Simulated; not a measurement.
Runs of the program on Nb2AlC. Symmetry: P6_3/mmc, No. 194, hexagonal system. Conventional cell: a = 3.123 Å, b = 3.123 Å, c = 13.938 Å, α = 90.00°, β = 90.00°, γ = 120.00°. Nb (site symmetry 3m) is surrounded by 3 C at 2.19 Å. Al (site symmetry -6m2) is surrounded by 6 Nb at 2.87 Å and 6 Al at 3.12 Å. C (site symmetry -3m) is surrounded by 6 Nb at 2.19 Å. The cell is a database's computed one.

| task | level | cell | cutoff (eV) | points for each segment of the path | gap on the mesh (eV) | pressure (GPa) | relaxed volume (Å³/atom) | largest force (eV/Å) |
| --- | --- | --- | --- | --- | --- | --- | --- | --- |
| single point | PBEsol | as given | 420 | - | none | -6.1 | - | 0.73 |
| relaxation of cell and atoms | LDA | relaxed | 420 | - | none | 0.0 | 14.10 | - |
| band structure | r2SCAN | as given | 500 | 10 | none | (c) | - | 0.42 |
| band structure | LDA | as given | 420 | 10 | none | (a) | - | (b) |
| relaxation of cell and atoms | PBEsol | relaxed | 420 | - | none | 0.0 | 14.36 | - |

Alike in all rows: potentials or basis built-in PAW; no spin polarisation; k mesh 10 × 10 × 2; smearing fermi-dirac 0.05 eV.

Q: Fill in the values left out.

A: (a) -9.6; (b) 0.85; (c) -2.4.

Caveats: the PAW data sets come from PBE, with cores solved anew for the run's functional, which leaves a small shift of forces and pressure; the plane-wave basis is chosen anew once the cell has moved, so the energies of steps on either side of that aren't comparable (some runs).

A k mesh can miss the band edges, and the runs leave out spin-orbit coupling on Nb.

A gap of «none» marks a metal or a gap under the smearing width.

Not every run made on this cell is shown here.

Wall times with 8 atoms in the input: PBEsol single point, 5.4 s; LDA band structure, 23 s; PBEsol cell relaxation, 30 s; r2SCAN band structure, 32 s; LDA cell relaxation, 46 s. They ran on 4 threads of AMD EPYC (Zen 3) or Intel Xeon at 2.5 GHz (Skylake/Cascade Lake). Launch command: `dft run input.yaml --threads 4 --pin off --max-ram 11264MiB --backend cpu --events-out ev --progress --plain --runs-dir out`. Each time covers all that its run computed. The hosts were shared, so the times are rough. The program was a development build.
